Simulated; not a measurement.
**NbMoW: the effect of functional**

Crystal: NbMoW.

```xyz
3
Lattice="0.0000 2.2732 6.8082 1.6043 0.0000 6.8082 1.6043 2.2732 0.0000" Properties=species:S:1:pos:R:3 pbc="T T T"
W     1.6043    2.2732    9.0286
Mo    1.6043    2.2732    0.0443
Nb    1.6043    2.2732    4.5435
```

The cell comes from a database or a generator and needn't be the stable form of this composition.

Alike in all runs:

| Item | Value |
| --- | --- |
| Program | unnamed code |
| Task | band structure |
| Potentials or basis | all-electron LAPW, scalar-relativistic |
| Cutoff | 253 eV |
| Density cutoff | 1013 eV |
| Basis error allowed | 0.002 eV/atom |
| k mesh | 10 × 10 × 10 |
| Occupations | fermi-dirac, width 0.05 eV |
| Spin | no spin polarisation |

One run gave: pressure -7.1 GPa; largest force 0.17 eV/Å. Which functional did it use?
A. r2SCAN
B. LDA
C. PBEsol

C.

| functional | pressure (GPa) | largest force (eV/Å) |
| --- | --- | --- |
| PBEsol | -7.1 | 0.17 |
| LDA | -11.7 | 0.14 |
| r2SCAN | -2.3 | 0.16 |

Not every run made on this cell is shown here.

Wall times with 3 atoms in the input: LDA band structure, 2.1 min; PBEsol band structure, 2.1 min; r2SCAN band structure, 2.2 min. They ran on 2 threads of Arm Neoverse V2. This isn't a like-for-like benchmark. The hosts were shared with other jobs. The program was a development build.
